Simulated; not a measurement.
Input for the program (plane-wave DFT, PAW):

```yaml
crystal:
  lattice:
    - [-2.8671776197, 2.8671776197, 4.5524778033]
    - [2.8671776197, -2.8671776197, 4.5524778033]
    - [2.8671776197, 2.8671776197, -4.5524778033]
  atoms:
    - { symbol: Ge, position: [0.0, 0.0, 0.0] }
    - { symbol: Ge, position: [0.75, 0.25, 0.5] }
    - { symbol: S, position: [0.375, 0.3531360649, 0.4781360649] }
    - { symbol: S, position: [0.6468639351, 0.125, 0.0218639351] }
    - { symbol: S, position: [0.875, 0.8968639351, 0.5218639351] }
    - { symbol: S, position: [0.1031360649, 0.625, 0.9781360649] }
basis:
  ecutwfc: 500
kpoints:
  mp_grid: { grid: [6, 6, 6] }
hamiltonian:
  xc: r2scan
scf:
  occupations: { method: gaussian, width: 0.02 }
output:
  forces: true
  stress: true
  eigenvalues: true
relax:
  adjacent_minimum: "off"
  f_tol: 0.01
  max_steps: 30
  cell: { stress_tol: 0.1, fix: [volume] }
```

Launched with
```bash
dft run input.yaml --threads 1 --pin off --max-ram 2560MiB --backend cpu --events-out ev --progress --plain --runs-dir out
```

These are results of DFT r2SCAN, scalar-relativistic, plane waves, PAW, not measurements.

From the run's log, abridged (iterations and final results):

```
SCF iter   1: F=—  HF=-12231.400351 eV  |F-HF|=—  |Δ(HF+E_count)|=         —  Δρ=5.54e-3  dr2=2.70e-2  dr2_τ=4.62e-2  ethr=1.77e-3  ⟨swp⟩=7.1  Hψ=4427  notcnv=0
SCF iter   2: F=—  HF=-12231.420964 eV  |F-HF|=—  |Δ(HF+E_count)|=   2.06e-2  Δρ=2.66e-3  dr2=9.16e-3  dr2_τ=1.85e-4  ethr=5.20e-5  ⟨swp⟩=2.8  Hψ=2178  notcnv=0  defer=47
SCF iter   3: F=—  HF=-12231.418951 eV  |F-HF|=—  |Δ(HF+E_count)|=   2.01e-3  Δρ=1.20e-3  dr2=1.72e-3  dr2_τ=1.51e-5  ethr=1.76e-5  ⟨swp⟩=3.0  Hψ=1478  notcnv=0  defer=47
SCF iter   4: F=—  HF=-12231.418693 eV  |F-HF|=—  |Δ(HF+E_count)|=   2.58e-4  Δρ=1.30e-4  dr2=2.44e-5  dr2_τ=1.22e-6  ethr=3.30e-6  ⟨swp⟩=3.0  Hψ=1693  notcnv=0  defer=47
SCF iter   5: F=—  HF=-12231.418762 eV  |F-HF|=—  |Δ(HF+E_count)|=   6.87e-5  Δρ=4.31e-5  dr2=4.73e-6  dr2_τ=1.57e-7  ethr=4.68e-8  ⟨swp⟩=2.0  Hψ=1268  notcnv=0  defer=47
SCF iter   6: F=—  HF=-12231.418764 eV  |F-HF|=—  |Δ(HF+E_count)|=   2.68e-6  Δρ=8.99e-6  dr2=1.46e-7  dr2_τ=8.64e-9  ethr=9.10e-9  ⟨swp⟩=2.0  Hψ=1272  notcnv=0  defer=47
SCF iter   7: F=-12231.418764 eV  HF=-12231.418764 eV  |F-HF|=9.97e-10  |Δ(HF+E_count)|=   1.37e-7  Δρ=1.86e-6  dr2=6.22e-9  dr2_τ=1.32e-10  ethr=1.92e-10  ⟨swp⟩=9.2  Hψ=3916  notcnv=0
SCF 1 converged in 7 iterations: F = -12231.418764 eV  dr2 = 6.22e-9
relax step   1: F+E_penalty+E_count = -12231.41876433 eV  Δ(F+E_penalty+E_count) = +0.000e0 eV  max|allowed force component| = 2.894e-1 eV/Å  Δτ_max = 0.0000 Å  P = -1.929 GPa  Ω = 149.698 Å³  fix = [volume]  reactions: volume -1.929 GPa (7 SCF iters, dr2 threshold 1.00e-7 eV, accepted)
Basis set: ecut = 500 eV, 3833 PW (Γ), exchange–correlation on 180×180×180 points (64 copies of the dense FFT grid, shifted against one another)
Initial density: handed on by an earlier stage of this run
Initial wavefunctions: those handed on with the density
SCF iter   1: F=—  HF=-12231.429753 eV  |F-HF|=—  |Δ(HF+E_count)|=         —  Δρ=1.28e-3  dr2=1.40e-3  dr2_τ=8.24e-3  ethr=2.31e-6  ⟨swp⟩=3.6  Hψ=5528  notcnv=0
SCF iter   2: F=—  HF=-12231.435254 eV  |F-HF|=—  |Δ(HF+E_count)|=   5.50e-3  Δρ=7.62e-4  dr2=5.18e-4  dr2_τ=1.33e-5  ethr=2.31e-6  ⟨swp⟩=2.0  Hψ=1620  notcnv=0
SCF iter   3: F=—  HF=-12231.435401 eV  |F-HF|=—  |Δ(HF+E_count)|=   1.46e-4  Δρ=1.17e-4  dr2=2.21e-5  dr2_τ=1.27e-6  ethr=9.97e-7  ⟨swp⟩=2.0  Hψ=1429  notcnv=0
SCF iter   4: F=—  HF=-12231.435419 eV  |F-HF|=—  |Δ(HF+E_count)|=   1.84e-5  Δρ=5.28e-5  dr2=3.42e-6  dr2_τ=1.18e-7  ethr=4.24e-8  ⟨swp⟩=2.0  Hψ=1740  notcnv=0
SCF iter   5: F=-12231.435424 eV  HF=-12231.435424 eV  |F-HF|=1.50e-8  |Δ(HF+E_count)|=   4.56e-6  Δρ=1.56e-5  dr2=3.66e-7  dr2_τ=1.48e-8  ethr=1.15e-9  ⟨swp⟩=7.0  Hψ=4260  notcnv=0
SCF 2 converged in 5 iterations: F = -12231.435424 eV  dr2 = 3.66e-7
relax step   2: F+E_penalty+E_count = -12231.43542371 eV  Δ(F+E_penalty+E_count) = -1.666e-2 eV  max|allowed force component| = 5.909e-2 eV/Å  Δτ_max = 0.0243 Å  P = -0.947 GPa  Ω = 149.698 Å³  energy of the carried Pulay correction = +8.923e-18 eV  fix = [volume]  reactions: volume -0.947 GPa (5 SCF iters, dr2 threshold 6.00e-7 eV, accepted)
SCF iter   1: F=—  HF=-12231.435803 eV  |F-HF|=—  |Δ(HF+E_count)|=         —  Δρ=4.80e-4  dr2=1.94e-4  dr2_τ=1.02e-3  ethr=3.31e-7  ⟨swp⟩=3.0  Hψ=5387  notcnv=0
SCF iter   2: F=—  HF=-12231.436658 eV  |F-HF|=—  |Δ(HF+E_count)|=   8.56e-4  Δρ=2.85e-4  dr2=7.10e-5  dr2_τ=1.39e-6  ethr=3.31e-7  ⟨swp⟩=2.0  Hψ=1619  notcnv=0
SCF iter   3: F=—  HF=-12231.436681 eV  |F-HF|=—  |Δ(HF+E_count)|=   2.28e-5  Δρ=4.93e-5  dr2=3.96e-6  dr2_τ=3.56e-7  ethr=1.36e-7  ⟨swp⟩=2.0  Hψ=1426  notcnv=0
SCF iter   4: F=—  HF=-12231.436684 eV  |F-HF|=—  |Δ(HF+E_count)|=   2.45e-6  Δρ=2.11e-5  dr2=5.30e-7  dr2_τ=1.96e-8  ethr=7.62e-9  ⟨swp⟩=2.0  Hψ=1740  notcnv=0
SCF iter   5: F=-12231.436685 eV  HF=-12231.436685 eV  |F-HF|=5.46e-8  |Δ(HF+E_count)|=   9.26e-7  Δρ=6.95e-6  dr2=6.38e-8  dr2_τ=2.72e-9  ethr=4.20e-10  ⟨swp⟩=6.2  Hψ=4007  notcnv=0
SCF 3 converged in 5 iterations: F = -12231.436685 eV  dr2 = 6.38e-8
relax step   3: F+E_penalty+E_count = -12231.43668456 eV  Δ(F+E_penalty+E_count) = -1.261e-3 eV  max|allowed force component| = 4.254e-3 eV/Å  Δτ_max = 0.0084 Å  P = -0.649 GPa  Ω = 149.698 Å³  energy of the carried Pulay correction = -1.785e-17 eV  fix = [volume]  reactions: volume -0.649 GPa (5 SCF iters, dr2 threshold 2.18e-7 eV, accepted)
Initial wavefunctions: pseudopotential atomic-orbital guess (no wavefunctions were taken with the density)
SCF iter   1: F=—  HF=-12231.436633 eV  |F-HF|=—  |Δ(HF+E_count)|=         —  Δρ=8.78e-6  dr2=6.95e-8  dr2_τ=2.32e-8  ethr=1.35e-7  ⟨swp⟩=3.3  Hψ=7054  notcnv=0
SCF iter   2: F=—  HF=-12231.436678 eV  |F-HF|=—  |Δ(HF+E_count)|=   4.52e-5  Δρ=5.04e-6  dr2=2.81e-8  dr2_τ=1.71e-9  ethr=1.34e-10  ⟨swp⟩=2.1  Hψ=1724  notcnv=0
SCF iter   3: F=—  HF=-12231.436678 eV  |F-HF|=—  |Δ(HF+E_count)|=   4.14e-8  Δρ=2.04e-6  dr2=6.69e-9  dr2_τ=1.73e-10  ethr=5.41e-11  ⟨swp⟩=2.6  Hψ=1547  notcnv=0
SCF iter   4: F=-12231.436678 eV  HF=-12231.436678 eV  |F-HF|=2.40e-10  |Δ(HF+E_count)|=   9.89e-9  Δρ=4.69e-7  dr2=1.69e-10  dr2_τ=2.40e-11  ethr=1.00e-12  ⟨swp⟩=3.7  Hψ=4325  notcnv=0
SCF 4 converged in 4 iterations: F = -12231.436678 eV  dr2 = 1.69e-10
SCF converged after 4 iterations
Free energy (F): -12231.436678 eV
Harris-Foulkes:  -12231.436678 eV  (|F-HF|=2.40e-10)
Internal energy: -12231.436678 eV  (E = F + TS)
E sigma→0 (E₀):  -12231.436678 eV
Fermi energy:    4.813055 eV
--- Per-component energies (eV) ---
  E_band       = -498.905843
  E_kinetic    = 643.175189
  E_local      = -6773.876613  (includes V_loc(G=0)·N_el)
  E_nonlocal   = 958.814155
  E_hartree    = 2917.877557
  E_xc         = -501.585936
  E_vxc        = -509.562883  (∫ρ·V_xc dr)
  E_paw        = -6510.676340  (= ΣΔE_a)
  E_vpaw       = -678.957871  (= ΣTr[D̂ρ^β])
  E_aug_tail   = 0.000032  (compensation charges beyond the density's cutoff)
  E_vtau       = 25.746945  (kinetic-family band-sum trace: ∫τ·v_τ [+ j·A + Jᵃ·Aᵃ] dr)
  E_ewald      = -2962.554124
  E_core_change = -2.610599  (= ΣΔE_core)
  E_smearing   =  0.000000  (= −TS)
--- Forces (eV/Å), atoms counted from 1 ---
  atom   1  Ge     0.00000000     0.00000000     0.00000000
  atom   2  Ge     0.00000000     0.00000000     0.00000000
  atom   3  S      0.00428744     0.00000000     0.00000000
  atom   4  S      0.00000000    -0.00428744     0.00000000
  atom   5  S     -0.00428744     0.00000000     0.00000000
  atom   6  S      0.00000000     0.00428744     0.00000000
--- Stress (GPa, compression-positive) ---
       -0.600117       0.000000       0.000000
        0.000000      -0.600117       0.000000
        0.000000       0.000000      -0.748216
  P = ⅓ Tr σ = -0.6495 GPa (-6.495 kbar)
--- Band table (eV; the first three rows and the last of 30) ---
  k-point 0: bands = ["-21.7031", "-21.6858", "-21.6858", "-21.6827", "-21.6633", "-21.6633", "-21.6290", "-21.6287", "-21.6220", "-21.6193", "-11.2938", "-8.8804", "-8.8804", "-8.4257", "-5.9007", "-1.5662", "-1.3783", "-1.3783", "-0.4300", "0.2643", "1.8221", "1.8711", "1.8711", "2.9482", "2.9482", "3.2816", "6.4349", "7.0777", "7.2364", "9.0368", "9.0368", "9.8042"]
  k-point 1: bands = ["-21.7024", "-21.6889", "-21.6843", "-21.6798", "-21.6647", "-21.6645", "-21.6285", "-21.6277", "-21.6224", "-21.6196", "-11.1639", "-9.1311", "-8.9088", "-8.4998", "-5.6020", "-2.3506", "-1.2262", "-0.6211", "-0.2173", "0.1631", "1.8559", "1.8906", "2.0307", "2.5966", "2.8704", "3.0410", "6.7318", "7.1432", "7.6218", "8.8548", "9.1984", "9.8217"]
  k-point 2: bands = ["-21.7004", "-21.6931", "-21.6801", "-21.6759", "-21.6686", "-21.6676", "-21.6272", "-21.6253", "-21.6237", "-21.6208", "-10.7978", "-9.6683", "-8.9380", "-8.6927", "-4.9097", "-3.2064", "-0.7939", "-0.2807", "0.0002", "0.4493", "1.2969", "1.8817", "2.4489", "2.5961", "2.8663", "2.8791", "6.6766", "6.9026", "8.1179", "8.7894", "9.1676", "9.5852"]
  k-point 29: bands = ["-21.6928", "-21.6928", "-21.6880", "-21.6880", "-21.6607", "-21.6607", "-21.6275", "-21.6275", "-21.6221", "-21.6221", "-10.2444", "-10.2444", "-8.9655", "-8.9655", "-3.8134", "-3.8134", "-0.5940", "-0.5940", "1.2142", "1.2142", "1.4182", "1.4182", "1.5885", "1.5885", "3.0511", "3.0511", "6.3446", "6.3446", "7.4706", "7.4706", "9.2039", "9.2039"]
--- Relaxed structure (3 steps of the walk, 3 accepted, 1 SCFs on fresh bases) ---
  F+E_penalty+E_count = -12231.43667831 eV   max|allowed force component| = 4.287e-3 eV/Å   (the final SCF, on the basis selected at the relaxed cell)
  cell:  # Å, volume = 149.6984 Å³
    - [-2.87484020, 2.87484020, 4.52824183]
    - [2.87484020, -2.87484020, 4.52824183]
    - [2.87484020, 2.87484020, -4.52824183]
  atoms:
    - { symbol: Ge, position: [0.0, 0.0, 0.0] }
    - { symbol: Ge, position: [0.75000000, 0.25, 0.50000000] }
    - { symbol: S, position: [0.375, 0.34743547, 0.47243547] }
    - { symbol: S, position: [0.65256452, 0.12500000, 0.02756452] }
    - { symbol: S, position: [0.87500000, 0.90256452, 0.52756452] }
    - { symbol: S, position: [0.09743547, 0.625, 0.97243547] }
```

The relaxation met its thresholds.

It took 80 s on 1 thread of Intel(R) Xeon(R) Platinum 8488C (Sapphire Rapids), with other jobs on the host, peak memory 0.92 GiB.